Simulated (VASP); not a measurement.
# KMgF3 (Pm-3m) in VASP: a series of runs

One crystal, KMgF3, is run at these levels: PBE; tasks: single point, relaxation of cell and atoms.

All numbers are computed with VASP 6.6.1; they aren't measurements. Logs are shortened: lines on timing, memory, paths and dates and some standing lists are left out, and cuts for length are marked.

## (1) The structure

It takes space group Pm-3m (No. 221, cubic). Conventional cell: a = 4.054 Å, b = 4.054 Å, c = 4.054 Å, α = 90.00°, β = 90.00°, γ = 90.00°. K (site symmetry m-3m) has 12 F at 2.87 Å as nearest neighbours. Around Mg (site symmetry m-3m) lie 6 F at 2.03 Å. F (site symmetry 4/mmm) has 2 Mg at 2.03 Å as nearest neighbours.

The cell is a database's computed one.

## (2) Single point, PBE

INCAR

```
SYSTEM = KMgF3
  PREC = Accurate
  ENCUT = 520
  EDIFF = 1E-6
  ISMEAR = 0
  SIGMA = 0.02
  LREAL = .FALSE.
  LASPH = .TRUE.
  NELM = 80
  ALGO = Fast
  ISIF = 2
  LWAVE = .FALSE.
  LCHARG = .TRUE.
  GGA = PE
  LELF = .TRUE.
  LVHAR = .TRUE.
  NBANDS = 24
```

KPOINTS

```
Automatic mesh
0
G
  6 6 6
  0 0 0
```

POSCAR

```
KMgF3
1.0
    4.0538824298      0.0000000000      0.0000000000
    0.0000000000      4.0538824298      0.0000000000
    0.0000000000      0.0000000000      4.0538824298
K Mg F
1 1 3
Direct
    0.5000000000      0.5000000000      0.5000000000
    0.0000000000      0.0000000000      0.0000000000
    0.0000000000      0.5000000000      0.0000000000
    0.0000000000      0.0000000000      0.5000000000
    0.5000000000      0.0000000000      0.0000000000
```

Potentials or basis: VASP PAW PBE potentials, release 64 (K_sv, Mg, F).

Started as:

```bash
$ cat potpaw_PBE.64/K_sv/POTCAR potpaw_PBE.64/Mg/POTCAR potpaw_PBE.64/F/POTCAR > POTCAR
$ mpirun -np 1 vasp_std > vasp.out
```

OUTCAR:

```text
SYSTEM = KMgF3
   PREC = Accurate
   ENCUT = 520
   EDIFF = 1E-6
   ISMEAR = 0
   LREAL = .FALSE.
   LASPH = .TRUE.
   NELM = 80
   ISIF = 2
   GGA = PE

 ion  position               nearest neighbor table
   1  0.500  0.500  0.500-   2 3.51   2 3.51   2 3.51   2 3.51   2 3.51   2 3.51   2 3.51   2 3.51

   2  0.000  0.000  0.000-   3 2.03   4 2.03   5 2.03   4 2.03   3 2.03   5 2.03   1 3.51   1 3.51
                             1 3.51   1 3.51   1 3.51   1 3.51   1 3.51   1 3.51
   3  0.000  0.500  0.000-   2 2.03   2 2.03
   4  0.000  0.000  0.500-   2 2.03   2 2.03
   5  0.500  0.000  0.000-   2 2.03   2 2.03

  LATTYP: Found a simple cubic cell.
 ALAT       =     4.0538824298

  Lattice vectors:

 A1 = (   4.0538824298,   0.0000000000,   0.0000000000)
 A2 = (   0.0000000000,   4.0538824298,   0.0000000000)
 A3 = (   0.0000000000,   0.0000000000,   4.0538824298)

Analysis of symmetry for initial positions (statically):
=====================================================================
 Subroutine PRICEL returns:
 Original cell was already a primitive cell.

 Routine SETGRP: Setting up the symmetry group for a
 simple cubic supercell.

 Subroutine GETGRP returns: Found 48 space group operations
 (whereof 48 operations were pure point group operations)
 out of a pool of 48 trial point group operations.

The static configuration has the point symmetry O_h .

Analysis of symmetry for dynamics (positions and initial velocities):
=====================================================================
 Subroutine PRICEL returns:
 Original cell was already a primitive cell.

 Routine SETGRP: Setting up the symmetry group for a
 simple cubic supercell.

 Subroutine GETGRP returns: Found 48 space group operations
 (whereof 48 operations were pure point group operations)
 out of a pool of 48 trial point group operations.

The dynamic configuration has the point symmetry O_h .

 Subroutine INISYM returns: Found 48 space group operations
 (whereof 48 operations are pure point group operations),
 and found     1 'primitive' translations

----------------------------------------------------------------------------------------

                                     Primitive cell

  volume of cell :      66.6214

  direct lattice vectors                    reciprocal lattice vectors
     4.053882430  0.000000000  0.000000000     0.246677109  0.000000000  0.000000000
     0.000000000  4.053882430  0.000000000     0.000000000  0.246677109  0.000000000
     0.000000000  0.000000000  4.053882430     0.000000000  0.000000000  0.246677109

  length of vectors
     4.053882430  4.053882430  4.053882430     0.246677109  0.246677109  0.246677109

  position of ions in fractional coordinates (direct lattice)
     0.500000000  0.500000000  0.500000000
     0.000000000  0.000000000  0.000000000
     0.000000000  0.500000000  0.000000000
     0.000000000  0.000000000  0.500000000
     0.500000000  0.000000000  0.000000000

  ion indices of the primitive-cell ions
   primitive index   ion index
                 1           1
                 2           2
                 3           3
                 4           4
                 5           5

----------------------------------------------------------------------------------------

 KPOINTS: Automatic mesh

Automatic generation of k-mesh.
 Grid dimensions read from file:
 generate k-points for:    6    6    6

 Generating k-lattice:

  Cartesian coordinates                     Fractional coordinates (reciprocal lattice)
     0.041112852  0.000000000  0.000000000     0.166666667  0.000000000  0.000000000
     0.000000000  0.041112852  0.000000000     0.000000000  0.166666667  0.000000000
     0.000000000  0.000000000  0.041112852     0.000000000  0.000000000  0.166666667

  Length of vectors
     0.041112852  0.041112852  0.041112852

  Shift w.r.t. Gamma in fractional coordinates (k-lattice)
     0.000000000  0.000000000  0.000000000

 Subroutine IBZKPT returns following result:
 ===========================================

 Found     20 irreducible k-points:

 Following reciprocal coordinates:
            Coordinates               Weight
  0.000000  0.000000  0.000000      1.000000
  0.166667  0.000000  0.000000      6.000000
  0.333333  0.000000  0.000000      6.000000
  0.500000  0.000000  0.000000      3.000000
  0.166667  0.166667  0.000000     12.000000
  0.333333  0.166667  0.000000     24.000000
[... 12 lines left out ...]
  0.500000  0.500000  0.333333      6.000000
  0.500000  0.500000  0.500000      1.000000
   k-points           NKPTS =     20   k-points in BZ     NKDIM =     20   number of bands    NBANDS=     24
   number of dos      NEDOS =    301   number of ions     NIONS =      5
   total plane-waves  NPLWV =  27000
   dimension x,y,z NGX =    30 NGY =   30 NGZ =   30
   dimension x,y,z NGXF=    60 NGYF=   60 NGZF=   60
   ions per type =               1   1   3
   NGX,Y,Z   is equivalent  to a cutoff of  12.30, 12.30, 12.30 a.u.
   NGXF,Y,Z  is equivalent  to a cutoff of  24.61, 24.61, 24.61 a.u.
 SYSTEM =  KMgF3
   PREC   = accura    normal or accurate (medium, high low for compatibility)
   ISTART =      0    job   : 0-new  1-cont  2-samecut
   ICHARG =      2    charge: 1-file 2-atom 10-const
   ISPIN  =      1    spin polarized calculation?
   LNONCOLLINEAR =      F non collinear calculations
   LSORBIT =      F    spin-orbit coupling
   LASPH  =      T    aspherical Exc in radial PAW
   ENCUT  =  520.0 eV  38.22 Ry    6.18 a.u.   7.54  7.54  7.54*2*pi/ulx,y,z
   NELM   =     80;   NELMIN=  2; NELMDL= -5     # of ELM steps
   EDIFF  = 0.1E-05   stopping-criterion for ELM
   LREAL  =      F    real-space projection
   EDIFFG = 0.1E-04   stopping-criterion for IOM
   NSW    =      0    number of steps for IOM
   IBRION =     -1    ionic relax: 0-MD 1-quasi-New 2-CG
   NFREE  =      0    steps in history (QN), initial steepest desc. (CG)
   ISIF   =      2    stress and relaxation
   ISYM   =      2    0-nonsym 1-usesym 2-fastsym
   POTIM  = 0.5000    time-step for ionic-motion
   TEBEG  =    0.0;   TEEND  =   0.0 temperature during run
   PSTRESS=    0.0 pullay stress
   NELECT =      32.0000    total number of electrons
   NUPDOWN=      -1.0000    fix difference up-down
   EMIN   =  10.00;   EMAX   =-10.00  energy-range for DOS
   EFERMI =   0.00;   METHOD = LEGACY
   ISMEAR =     0;   SIGMA  =   0.02  broadening in eV -4-tet -1-fermi 0-gaus
   EFERMI_NEDOS =   21; number of points for ismear=-14 and -15
   IALGO  =     68    algorithm
   IMIX   =      4    mixing-type and parameters
     AMIX     =   0.40;   BMIX     =  1.00
     AMIX_MAG =   1.60;   BMIX_MAG =  1.00
  volume/ion in A,a.u.               =      13.32        89.92
  Fermi-wavevector in a.u.,A,eV,Ry     =   1.282095  2.422809 22.364830  1.643769
  Thomas-Fermi vector in A             =   2.414427
   LORBIT       =      0    0 simple, 1 ext, 2 COOP (PROOUT), +10 PAW based schemes
   GGA     = PE    functional components
   LHFCALC =     F    Hartree Fock is set to
   AEXX    =    0.0000 exact exchange contribution
   IVDW    =     0    specifies the selected vdW correction
   LEPSILON=     F    determine dielectric tensor
   LRPA    =     F    only Hartree local field effects (RPA)
 non-spin polarized calculation
 RMM-DIIS sequential band-by-band and
 Gauss-broadening in eV      SIGMA  =   0.02
  energy-cutoff  :      520.00
  volume of cell :       66.62
 maximum number of plane-waves:      1856
   NGX = 15   NGY = 15   NGZ = 15

 number of electron      31.9999960 magnetization

 Free energy of the ion-electron system (eV)
  ---------------------------------------------------
  ext. energy  EPLUGINS =         0.00000000
  ---------------------------------------------------
  free energy    TOTEN  =       -24.44983411 eV

  energy without entropy =      -24.44983411  energy(sigma->0) =      -24.44983411

 E-fermi :  -1.7289     XC(G=0):  -9.4346

 val. band max:       -1.8494248230   @ k =   0.5000   0.5000   0.5000
 cond. band min:       5.0816559739   @ k =   0.0000   0.0000   0.0000
 fundamental gap:      6.9310807969
 Fermi energy:        -1.7289196899

 k-point     1 :       0.0000    0.0000    0.0000
  band No.  band energies     occupation
      1     -27.6094      2.00000
      2     -21.8381      2.00000
      3     -21.2488      2.00000
      4     -21.2488      2.00000
      5     -11.0946      2.00000
      6     -11.0946      2.00000
[... 16 lines left out ...]
     23      11.5790      0.00000
     24      14.4652      0.00000

 k-point     2 :       0.1667    0.0000    0.0000
  band No.  band energies     occupation
      1     -27.6042      2.00000
      2     -21.8093      2.00000
      3     -21.2823      2.00000
      4     -21.2474      2.00000
      5     -11.0942      2.00000
      6     -11.0837      2.00000
[... 16 lines left out ...]
     23      11.5755      0.00000
     24      14.4734      0.00000

 k-point     3 :       0.3333    0.0000    0.0000
  band No.  band energies     occupation
      1     -27.5937      2.00000
      2     -21.7386      2.00000
      3     -21.3613      2.00000
      4     -21.2434      2.00000
      5     -11.0934      2.00000
      6     -11.0617      2.00000
[... 16 lines left out ...]
     23      11.6286      0.00000
     24      14.5012      0.00000
[... 406 lines left out ...]
 k-point    19 :       0.5000    0.5000    0.3333
  band No.  band energies     occupation
      1     -27.5650      2.00000
      2     -21.4241      2.00000
      3     -21.4173      2.00000
      4     -21.4173      2.00000
      5     -11.2271      2.00000
      6     -11.2271      2.00000
[... 16 lines left out ...]
     23      12.4462      0.00000
     24      12.7132      0.00000

 k-point    20 :       0.5000    0.5000    0.5000
  band No.  band energies     occupation
      1     -27.5623      2.00000
      2     -21.4138      2.00000
      3     -21.4138      2.00000
      4     -21.4138      2.00000
      5     -11.2485      2.00000
      6     -11.2485      2.00000
[... 16 lines left out ...]
     23      12.8136      0.00000
     24      12.8137      0.00000

------------------------ aborting loop because EDIFF is reached ----------------------------------------

  FORCE on cell =-STRESS in cart. coord.  units (eV):
  Direction    XX          YY          ZZ          XY          YZ          ZX
  --------------------------------------------------------------------------------------
  -------------------------------------------------------------------------------------
  Total       -0.1586774     -0.1586774     -0.1586774      0.0000000     -0.0000000      0.0000000
  in kB       -3.8160341     -3.8160341     -3.8160341      0.0000000     -0.0000000      0.0000000
  external PRESSURE =      -3.8160341 kB  Pullay stress =       0.0000000 kB

 VOLUME and BASIS-vectors are now :
 -----------------------------------------------------------------------------
  energy-cutoff  :      520.00
  volume of cell :       66.62
      direct lattice vectors                 reciprocal lattice vectors
     4.053882430  0.000000000  0.000000000     0.246677109  0.000000000  0.000000000
     0.000000000  4.053882430  0.000000000     0.000000000  0.246677109  0.000000000
     0.000000000  0.000000000  4.053882430     0.000000000  0.000000000  0.246677109

 POSITION                                       TOTAL-FORCE (eV/Angst)
 -----------------------------------------------------------------------------------
      2.02694      2.02694      2.02694         0.000000      0.000000      0.000000
      0.00000      0.00000      0.00000         0.000000      0.000000      0.000000
      0.00000      2.02694      0.00000         0.000000      0.000000      0.000000
      0.00000      0.00000      2.02694         0.000000      0.000000      0.000000
      2.02694      0.00000      0.00000         0.000000      0.000000      0.000000
 -----------------------------------------------------------------------------------
    total drift:                                0.000000     -0.000000      0.000000

  FREE ENERGIE OF THE ION-ELECTRON SYSTEM (eV)
  ---------------------------------------------------
  free  energy   TOTEN  =       -24.4498341115 eV

  energy  without entropy=      -24.4498341115  energy(sigma->0) =      -24.44983411
```

Run time: 43 s. Hardware: 1 thread of Intel Xeon Platinum 8375C at 2.90GHz (Ice Lake), shared host; peak memory 0.17 GiB.

What came out:

* Free energy: -24.4498 eV
* Pressure: -0.4 GPa
* Band gap on the k mesh: 6.93 eV, indirect (least direct gap 7.25 eV)

Levels at points of the mesh, in eV from the valence-band top:
```tsv
k point	band 13	band 14	band 15	band 16	band 17	band 18	band 19	band 20
(0.00, 0.00, 0.00)	-0.58	-0.32	-0.32	-0.32	6.93	10.01	10.01	12.10
(0.50, 0.00, 0.00)	-0.80	-0.80	-0.50	-0.50	9.80	9.94	10.99	12.57
(0.50, 0.50, 0.00)	-0.95	-0.85	-0.85	-0.02	10.61	11.44	12.16	12.16
(0.50, 0.50, 0.50)	-1.07	0.00	0.00	0.00	10.24	10.24	10.24	13.57
```

(Part 1 of 2 ends here.)
